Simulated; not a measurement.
**AgAu: the effect of functional**

Crystal: AgAu.

```
Au Ag
1.0
     1.42783    0.82436    4.63407
    -1.42783    0.82436    4.63407
     0.00000   -1.64872    4.63407
Au Ag
1 1
Direct
  0.50000 0.50000 0.50000
  0.00000 0.00000 0.00000
```

The cell comes from a database or a generator and needn't be the stable form of this composition.

The cell isn't the ideal one: volume scaled by 0.94.

Alike in all runs:

| Item | Value |
| --- | --- |
| Program | unnamed code |
| Task | single point |
| Potentials or basis | built-in PAW |
| k mesh | 11 × 11 × 11 |
| Occupations | fermi-dirac, width 0.05 eV |
| Spin | no spin polarisation |

```csv
functional,cutoff,pressure (GPa)
LDA,420 eV (not typed: the program's choice for these potentials),-0.9
PBEsol,420 eV (not typed: the program's choice for these potentials),4.1
r2SCAN,500 eV (not typed: the program's choice for these potentials),?
```

**Question.** What does the run with functional r2SCAN give?

**Answer.** Pressure 9.1 GPa.

Caveats: the PAW data sets come from PBE, with cores solved anew for the run's functional, which leaves a small shift of forces and pressure.

Wall time of the runs with 2 atoms in the input: LDA single point, 4.4 s; PBEsol single point, 4.6 s; r2SCAN single point, 9.2 s. They ran on one thread of Intel Xeon at 2.3 GHz. The times give a sense of scale, and aren't a controlled comparison. The hosts were shared with other jobs. The program was a development build.
